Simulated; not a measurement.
# ScAl2: course of a relaxation

Theory: DFT r2SCAN, scalar-relativistic, plane waves, PAW. (500 eV cutoff, 8×8×8 k-mesh, Gaussian smearing of 0.10 eV, no spin polarisation)

What was changed: uniaxial strain along c, with a, b and atoms relaxed: +6.0 %.

Command:

```bash
dft run input.yaml --threads 1 --pin off --max-ram 2560MiB --backend cpu --events-out ev --progress --plain --runs-dir out
```

Input:

```yaml
crystal:
  lattice:
    - [0.1416619757, 3.8626498703, 3.7209878946]
    - [3.8626498703, 0.1416619757, 3.7209878946]
    - [4.004311846, 4.004311846, 0.0]
  atoms:
    - { symbol: Sc, position: [0.5013399014, 0.5013399014, 0.4988258508] }
    - { symbol: Sc, position: [0.7486600986, 0.7486600986, 0.7511741492] }
    - { symbol: Al, position: [0.125, 0.125, 0.125] }
    - { symbol: Al, position: [0.625, 0.125, 0.125] }
    - { symbol: Al, position: [0.125, 0.625, 0.125] }
    - { symbol: Al, position: [0.125, 0.125, 0.625] }
basis:
  ecutwfc: 500
kpoints:
  mp_grid: { grid: [8, 8, 8] }
hamiltonian:
  xc: r2scan
scf:
  occupations: { method: gaussian, width: 0.1 }
output:
  forces: true
  stress: true
  eigenvalues: true
  write_density: true
  write_potential: true
  elf: true
  volumetric_format: npy
relax:
  adjacent_minimum: "off"
  f_tol: 0.008
  max_steps: 40
  cell: { stress_tol: 0.015, fix: [c, angles] }
```

F is the free energy. Steps run on the plane waves of an earlier cell, but the last one, and at times one on the way, on a freshly chosen basis, so a repeated geometry can differ a little in energy. The held parts of the cell keep their stress, so P needn't end at zero.

Steps:

```csv
step,F − F(1) (eV),largest force component (eV/Å),V (Å³/atom),P (GPa)
1,0.0000,0.031,18.481,-1.95
2,-0.0037,0.040,18.750,-3.23
3,-0.0048,0.003,18.680,-2.91
4,-0.0048,0.000,18.678,-2.90
5,-0.0051,0.000,18.678,-2.90
```

Relaxed structure:

```cif
data_structure
_symmetry_space_group_name_H-M 'P 1'
_symmetry_Int_Tables_number 1
_cell_length_a 5.3937
_cell_length_b 5.3937
_cell_length_c 5.6630
_cell_angle_alpha 58.147
_cell_angle_beta 58.147
_cell_angle_gamma 58.734
_cell_volume 112.07
loop_
_atom_site_label
_atom_site_type_symbol
_atom_site_fract_x
_atom_site_fract_y
_atom_site_fract_z
_atom_site_occupancy
Sc1 Sc 0.50193 0.50193 0.49855 1
Sc2 Sc 0.74807 0.74807 0.75145 1
Al1 Al 0.12500 0.12500 0.12500 1
Al2 Al 0.62500 0.12500 0.12500 1
Al3 Al 0.12500 0.62500 0.12500 1
Al4 Al 0.12500 0.12500 0.62500 1
```

It takes space group C2/m (No. 12, monoclinic). Conventional cell: a = 9.365 Å, b = 5.290 Å, c = 5.663 Å, α = 90.00°, β = 126.98°, γ = 90.00°. Around Sc (site symmetry m) lie 12 Al at 3.09 to 3.27 Å and 4 Sc at 3.26 to 3.38 Å. Al (site symmetry 2/m) is surrounded by 6 Al at 2.70 to 2.83 Å. Al (site symmetry -1) has 6 Al at 2.65 to 2.70 Å as nearest neighbours. Around Al (site symmetry 2/m) lie 6 Al at 2.69 to 2.83 Å.

The run converged. It took 3.6 min on 1 thread of Arm Neoverse V2, on a shared host, peak memory 0.93 GiB.